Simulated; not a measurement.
# ZnCdS2: a closer look at a trial structure

The task, for ZnCdS2: compute bands, density of states and charges, tighten the relaxation, test it by its phonons and get the carriers' masses.

Computed with an electronic-structure code (DFT PBE, scalar-relativistic, plane waves, PAW, unless a step's input says otherwise).

2 further runs of the same task are left out: 2 that didn't finish.

## 1. Starting point

The structure is tetragonal, space group P-4m2 (No. 115). Conventional cell: a = 3.996 Å, b = 3.996 Å, c = 5.744 Å, α = 90.00°, β = 90.00°, γ = 90.00°. Around Zn (site symmetry -4m2) lie 4 S at 2.38 Å. Cd (site symmetry -4m2) is surrounded by 4 S at 2.55 Å. S (site symmetry 2mm) is surrounded by 2 Zn at 2.38 Å and 2 Cd at 2.55 Å.

Structure file:

```
Zn Cd S
1.0
     3.99635    0.00000    0.00000
     0.00000    3.99635    0.00000
     0.00000    0.00000    5.74377
Zn Cd S
1 1 2
Direct
  0.00000 0.00000 0.00000
  0.50000 0.50000 0.50000
  0.00000 0.50000 0.22488
  0.50000 0.00000 0.77512
```

The cell was relaxed beforehand at this level, from a database cell with other species swapped in; it is a trial structure. At a tolerance of 0.02 Å it has space group P-4m2 (No. 115); it has 22.93 Å³/atom, an uncorrected energy of -0.72 eV/atom over the elements.

## 2. Static run: bands, density of states and charges

Input file input.yaml:

```yaml
crystal:
  lattice:
    - [3.9963526871, 0.0, 0.0]
    - [0.0, 3.9963526871, 0.0]
    - [0.0, 0.0, 5.7437672053]
  atoms:
    - { symbol: Zn, position: [0.0, 0.0, 0.0] }
    - { symbol: Cd, position: [0.5, 0.5, 0.5] }
    - { symbol: S, position: [0.0, 0.5, 0.2248843133] }
    - { symbol: S, position: [0.5, 0.0, 0.7751156867] }
basis:
  ecutwfc: 420
kpoints:
  mp_grid: { grid: [8, 8, 6] }
  band_path:
    path:
      - [[0.0, 0.0, 0.0], [0.0, 0.5, 0.0], [0.5, 0.5, 0.0], [0.0, 0.0, 0.0], [0.0, 0.0, 0.5], [0.0, 0.5, 0.5], [0.5, 0.5, 0.5], [0.0, 0.0, 0.5]]
      - [[0.0, 0.5, 0.0], [0.0, 0.5, 0.5]]
      - [[0.5, 0.5, 0.0], [0.5, 0.5, 0.5]]
    npoints: 14
hamiltonian:
  xc: pbe
scf:
  occupations: { method: gaussian, width: 0.02 }
  n_extra_bands: 10
output:
  forces: true
  stress: true
  eigenvalues: true
  populations: true
  dos: { projected: true, de: 0.02, nscf_kmesh: { grid: [12, 12, 9] } }
  bader: true
  write_density: true
  write_potential: true
  elf: true
  volumetric_format: npy
```

Command:

```bash
$ dft run input.yaml --threads 1 --pin off --max-ram 2560MiB --backend cpu --events-out ev --progress --plain --runs-dir out
```

The program printed:

```text
Warning: RAYON_NUM_THREADS=1 ignored (pool sized by the plan → 1); use --threads N
scf.n_extra_bands = 10 over 22 filled bands (N_el = 44.0): the run solves 32 bands
Engine: dft, x86_64-unknown-linux-gnu
Pseudopotentials: kind: paw
Pseudopotential: Zn, paw, valence charge 12, recommended cutoff 420 eV (normal), Zn.paw
Pseudopotential: Cd, paw, valence charge 20, recommended cutoff 420 eV (normal), Cd.paw
Pseudopotential: S, paw, valence charge 6, recommended cutoff 420 eV (normal), S.paw
Functional definition: PBE
  parameter kappa = 0.804
  parameter beta = 0.06672455060314922
  exchange = pbe_x(kappa = kappa, mu = beta*pi^2/3)
  correlation = pbe_c(beta = beta)
Crystal: 4 atoms, lattice volume = 91.733 Å³
Basis set: ecut = 420 eV, 1819 PW (Γ), exchange–correlation on 54×54×80 points (8 copies of the dense FFT grid, shifted against one another)
Bands: 32, of which v1, the nominal top of the filled ones, is band 22 counted from 1 (21 counted from 0)
Symmetry: 8 space group operations
Space group: P-4m2 (ITA 115), of the structure as read, at distance tolerance 4.5e-5 Å
k-points: 60 of 384 (time reversal used)
Non-local potential: Zn, projectors of the file, l = 0: 2, l = 1: 2, l = 2: 3, l = 3: 1
Non-local potential: Cd, projectors of the file, l = 0: 3, l = 1: 2, l = 2: 2, l = 3: 1
Non-local potential: S, projectors of the file, l = 0: 2, l = 1: 2, l = 2: 2
PAW form: soft (Blöchl's): semilocal exchange-correlation on the pseudo side does not see the compensation charge
PAW one-centre angular grid: Zn, 590 points (default); XC on 64 Gauss nodes
PAW one-centre angular grid: Cd, 590 points (default); XC on 64 Gauss nodes
PAW one-centre angular grid: S, 110 points (default); XC on 64 Gauss nodes
Initial density: superposition of atomic densities (neutral atoms: chi_scale 0, normalization atom), corrected by the library's trained network
Initial wavefunctions: pseudopotential atomic-orbital guess
Functional: x = pbe(κ = 0.804, μ = 0.2195149727645171), c = pbe(β = 0.06672455060314922)
SCF iter   1: F=—  HF=-13380.494965 eV  |F-HF|=—  |Δ(HF+E_count)|=         —  Δρ=5.88e-4  dr2=4.00e-4  ethr=1.77e-3  ⟨swp⟩=6.2  Hψ=8663  notcnv=0  defer=4
preconditioner: auto → Resta (q_TF=auto, 2.414 Å⁻¹)  ε∞=4.2  [insulator: Δε(μ)=1.361 eV  Ē_g=12.922 eV  σ=0.020 eV  W_gap=1.00  n_scr=20 (ndim 8)  ℏωp=23.3 eV  f_vac=0.087  D(μ)=0.00/eV (n_scr^D=0)  ε∞_Penn≈4.2]
SCF iter   2: F=—  HF=-13380.495884 eV  |F-HF|=—  |Δ(HF+E_count)|=   9.19e-4  Δρ=4.34e-4  dr2=1.96e-4  ethr=9.09e-7  ⟨swp⟩=3.0  Hψ=4007  notcnv=0  defer=139
SCF iter   3: F=—  HF=-13380.495916 eV  |F-HF|=—  |Δ(HF+E_count)|=   3.25e-5  Δρ=1.42e-4  dr2=2.13e-5  ethr=4.46e-7  ⟨swp⟩=2.0  Hψ=2415  notcnv=0  defer=139
SCF iter   4: F=—  HF=-13380.496032 eV  |F-HF|=—  |Δ(HF+E_count)|=   1.16e-4  Δρ=9.39e-5  dr2=6.98e-6  ethr=4.83e-8  ⟨swp⟩=2.0  Hψ=2780  notcnv=0  defer=139
SCF iter   5: F=—  HF=-13380.496031 eV  |F-HF|=—  |Δ(HF+E_count)|=   1.08e-6  Δρ=3.21e-5  dr2=1.05e-6  ethr=1.59e-8  ⟨swp⟩=2.0  Hψ=2351  notcnv=0  defer=139
SCF iter   6: F=—  HF=-13380.496033 eV  |F-HF|=—  |Δ(HF+E_count)|=   1.73e-6  Δρ=1.10e-5  dr2=1.31e-7  ethr=2.38e-9  ⟨swp⟩=2.0  Hψ=2680  notcnv=0  defer=139
SCF iter   7: F=-13380.496033 eV  HF=-13380.496033 eV  |F-HF|=2.47e-9  |Δ(HF+E_count)|=   2.10e-7  Δρ=4.45e-6  dr2=1.63e-8  ethr=2.27e-10  ⟨swp⟩=12.5  Hψ=13059  notcnv=0
SCF 1 converged in 7 iterations: F = -13380.496033 eV  dr2 = 1.63e-8
NSCF: frozen V_eff on 129 k-points
NSCF: frozen V_eff on 140 k-points
SCF converged after 7 iterations
Free energy (F): -13380.496033 eV
Harris-Foulkes:  -13380.496033 eV  (|F-HF|=2.47e-9)
Internal energy: -13380.496033 eV  (E = F + TS)
E sigma→0 (E₀):  -13380.496033 eV
Fermi energy:    6.738010 eV
--- Per-component energies (eV) ---
  E_band       = -516.729082
  E_kinetic    = 848.550865
  E_local      = -6157.567134  (includes V_loc(G=0)·N_el)
  E_nonlocal   = 705.411519
  E_hartree    = 2741.609795
  E_xc         = -507.393138
  E_vxc        = -447.455752  (∫ρ·V_xc dr)
  E_paw        = -7112.987375  (= ΣΔE_a)
  E_vpaw       = -948.888228  (= ΣTr[D̂ρ^β])
  E_aug_tail   = -0.000329  (compensation charges beyond the density's cutoff)
  E_ewald      = -3898.120237
  E_smearing   = -0.000000  (= −TS)
  E_closure    = -0.000000  (closes the sum)
  Σ components = -13380.496033   (vs F -13380.496033, Δ=0.00e0)
--- Forces (eV/Å), atoms counted from 1 ---
  atom   1  Zn    -0.00000000     0.00000000     0.00000000
  atom   2  Cd    -0.00000000     0.00000000     0.00000000
  atom   3  S      0.00000000    -0.00000000    -0.00108168
  atom   4  S      0.00000000    -0.00000000     0.00108168
  max |Σ_I F_I| component: 1.91e-17 eV/Å
--- Stress (GPa, compression-positive) ---
        0.009231       0.000000       0.000000
        0.000000       0.009231      -0.000000
        0.000000      -0.000000       0.014242
  P = ⅓ Tr σ = 0.0109 GPa (0.109 kbar)
--- Band table (eV; the first three rows and the last of 60) ---
  k-point 0: bands = ["-95.2676", "-56.3487", "-56.3487", "-56.3208", "-6.5140", "-5.6574", "-1.4852", "-1.4852", "-1.3606", "-1.3297", "-1.1595", "0.0242", "0.0242", "0.1095", "0.2877", "0.3411", "1.8573", "4.0748", "4.0748", "5.9045", "6.0543", "6.0543", "7.4215", "9.6891", "10.2116", "12.5342", "12.5353", "12.5353", "15.5988", "17.1013", "17.1013", "17.4237"]
  k-point 1: bands = ["-95.2676", "-56.3487", "-56.3487", "-56.3208", "-6.4696", "-5.7082", "-1.4854", "-1.4854", "-1.4119", "-1.3124", "-1.1593", "0.0164", "0.0164", "0.0805", "0.2481", "0.3409", "2.1234", "4.1780", "4.1780", "5.3494", "5.9019", "5.9019", "8.0372", "9.7855", "10.2564", "12.2165", "12.7654", "12.7654", "15.1478", "16.4845", "16.4845", "16.8459"]
  k-point 2: bands = ["-95.2676", "-56.3487", "-56.3487", "-56.3208", "-6.3557", "-5.8352", "-1.4879", "-1.4857", "-1.4857", "-1.3017", "-1.1589", "0.0010", "0.0010", "0.0174", "0.2129", "0.3404", "2.7596", "4.4539", "4.4541", "4.4541", "5.5337", "5.5337", "9.0504", "10.0337", "10.3264", "11.5282", "13.3809", "13.3809", "14.3423", "15.4082", "15.4082", "15.7595"]
  k-point 59: bands = ["-95.2676", "-56.3492", "-56.3492", "-56.3207", "-5.6777", "-5.6777", "-1.3873", "-1.2646", "-1.2039", "-1.0918", "-1.0918", "0.1330", "0.1360", "0.2803", "0.4608", "0.4608", "1.4448", "2.5095", "3.6113", "3.6996", "3.6996", "3.7824", "11.3538", "11.5687", "11.5687", "11.7675", "13.2889", "13.2889", "13.9161", "14.2271", "17.5038", "17.6719"]
--- Löwdin populations: 4 sites ---
  site symbol       q [e]
     0     Zn     10.7315
     1     Cd     18.7416
     2      S      7.0715
     3      S      7.0715
  spilling = 0.008728 (of n_electrons = 44.000000)
--- Bader charges: 4 sites ---
  site symbol  charge [e]  shift [e]
     0     Zn      0.8936     0.0019
     1     Cd      0.8463     0.0035
     2      S     -0.8699     0.0008
     3      S     -0.8699     0.0008
  estimated error of the sums over rays = 4.6e-4 e
```

It took 64 s on 1 thread of Intel Xeon Platinum 8488C (Sapphire Rapids), shared host; peak memory 0.58 GiB.

Site by site:

```
atom  Löwdin electrons  Bader charge (e)  Bader volume (Å³)
 Zn1             10.73             +0.89               14.6
 Cd2             18.74             +0.85               21.2
  S3              7.07             -0.87               28.0
  S4              7.07             -0.87               28.0
```

The Löwdin counts miss 0.38 of the 44 electrons, which the atomic orbitals do not span, so they are no charges.

From bands.tsv, the levels nearest the gap at the path's corners, in eV from the valence-band top:

```
point  band 19  band 20  band 21  band 22  band 23  band 24  band 25  band 26
    Γ    -1.98    -0.15     0.00     0.00     1.37     3.64     4.16     6.48
    X    -2.40    -1.99    -1.04    -0.59     4.17     4.52     5.93     6.19
    M    -2.08    -1.94    -1.94    -1.83     3.50     3.50     3.85     4.46
    Γ    -1.98    -0.15     0.00     0.00     1.37     3.64     4.16     6.48
    Z    -1.36    -1.36    -0.81    -0.81     3.74     3.87     4.67     4.76
    R    -1.03    -0.84    -0.77    -0.55     2.93     3.06     6.44     6.92
    A    -2.44    -2.35    -2.35    -2.27     5.30     5.52     5.52     5.71
    Z    -1.36    -1.36    -0.81    -0.81     3.74     3.87     4.67     4.76
    X    -2.40    -1.99    -1.04    -0.59     4.17     4.52     5.93     6.19
    R    -1.03    -0.84    -0.77    -0.55     2.93     3.06     6.44     6.92
    M    -2.08    -1.94    -1.94    -1.83     3.50     3.50     3.85     4.46
    A    -2.44    -2.35    -2.35    -2.27     5.30     5.52     5.52     5.71
```

Highest filled and lowest empty level along the path:

```
distance (1/Å)  highest filled (eV)  lowest empty (eV)
          0.00                 0.00               1.37
          0.22                -0.05               2.17
          0.45                -0.23               3.21
          0.67                -0.51               4.00
          0.90                -0.70               4.35
          1.12                -1.28               4.37
          1.35                -1.71               3.76
          1.57                -1.83               3.50
          1.89                -1.53               3.74
          2.21                -0.79               3.51
          2.53                -0.11               1.88
          2.76                -0.03               1.51
          2.92                -0.24               2.27
          3.07                -0.58               3.14
          3.23                -0.81               3.74
          3.46                -0.76               3.73
          3.68                -0.65               3.35
          3.90                -0.56               2.98
          4.13                -0.68               3.13
          4.35                -1.10               4.06
          4.58                -1.68               4.91
          4.80                -2.27               5.30
          5.12                -1.23               4.63
          5.44                -0.57               4.01
          5.76                -0.82               3.89
          5.95                -0.59               4.15
          6.11                -0.58               3.80
          6.27                -0.56               3.27
          6.42                -0.55               2.95
          6.54                -1.86               3.56
          6.70                -2.06               4.06
          6.85                -2.24               4.89
          7.01                -2.27               5.30
```

States per cell in windows of 1 eV, from dos.tsv and pdos.tsv (zero at the valence-band top):

| from | to | total | Zn 3d | Cd 5s | Cd 4d | S 3p |
| --- | --- | --- | --- | --- | --- | --- |
| -7 | -6 | 1.91 | 1.75 | 0.01 | 0.01 | 0.13 |
| -6 | -5 | 8.09 | 7.54 | 0.04 | 0.11 | 0.30 |
| -5 | -4 | 1.75 | 0.08 | 0.15 | 0.04 | 1.10 |
| -4 | -3 | 1.58 | 0.10 | 0.27 | 0.04 | 0.97 |
| -3 | -2 | 2.32 | 0.09 | 0.07 | 0.07 | 1.92 |
| -2 | -1 | 4.05 | 0.16 | 0.05 | 0.10 | 3.54 |
| -1 | 0 | 2.29 | 0.08 | 0.01 | 0.08 | 2.04 |
| 0 | 1 | 0.00 | 0.00 | 0.00 | 0.00 | 0.00 |
| 1 | 2 | 0.02 | 0.00 | 0.01 | 0.00 | 0.00 |
| 2 | 3 | 0.19 | 0.00 | 0.06 | 0.00 | 0.04 |
| 3 | 4 | 1.60 | 0.00 | 0.46 | 0.00 | 0.33 |
| 4 | 5 | 2.62 | 0.00 | 0.46 | 0.00 | 0.50 |
| 5 | 6 | 2.36 | 0.00 | 0.11 | 0.00 | 0.28 |
| 6 | 7 | 2.13 | 0.00 | 0.02 | 0.00 | 0.09 |

A further 22 or so states lie below the table's range.

Density in a lattice plane of the grid's cell (edges 4.00 and 5.74 Å, at 0.000 of the third edge), which holds Zn and S.

Ten even steps from ' ' (0.01 e/Å³) to '@' (45.97 e/Å³):
```
==::                          ::
                                
                                
                                
                                
                                
                                
                                
                                
                                
                                
                                
                                
                                
                                
                                
                                
                                
==::                          ::
@@++..                      ..++
```
Columns run along the first of these edges and rows up along the second, over one cell in 16 and 20 even steps from the bottom left corner. Atoms in the plane (fractional): Zn at (0.00, 0.00), S at (0.50, 0.78).

ELF in the same plane.

Ten even steps from '0' (0.00) to '9' (0.88):
```
0001268999862100
0112599999995211
1124899757998421
1136997202799631
1137996101699731
0136898656898631
0024789999987420
0012578898875210
0001246777642100
0000012333210000
0000000111000000
0000000000000000
0000000000000000
0000000000000000
1110000000000011
1111100000001111
1111110000011111
0112111111111211
0001122333221100
0001135676531100
```
Columns run along the first of these edges and rows up along the second, over one cell in 16 and 20 even steps from the bottom left corner. Atoms in the plane (fractional): Zn at (0.00, 0.00), S at (0.50, 0.78).

Both are smooth fields of the valence electrons: close to the nuclei they are not physical.

Outside the cores ELF peaks at 0.89 on the S–Zn line, 0.8 Å from S; 0.89 in the shell around S, 0.8 Å from S.

(Continued in part 2 of 3.)
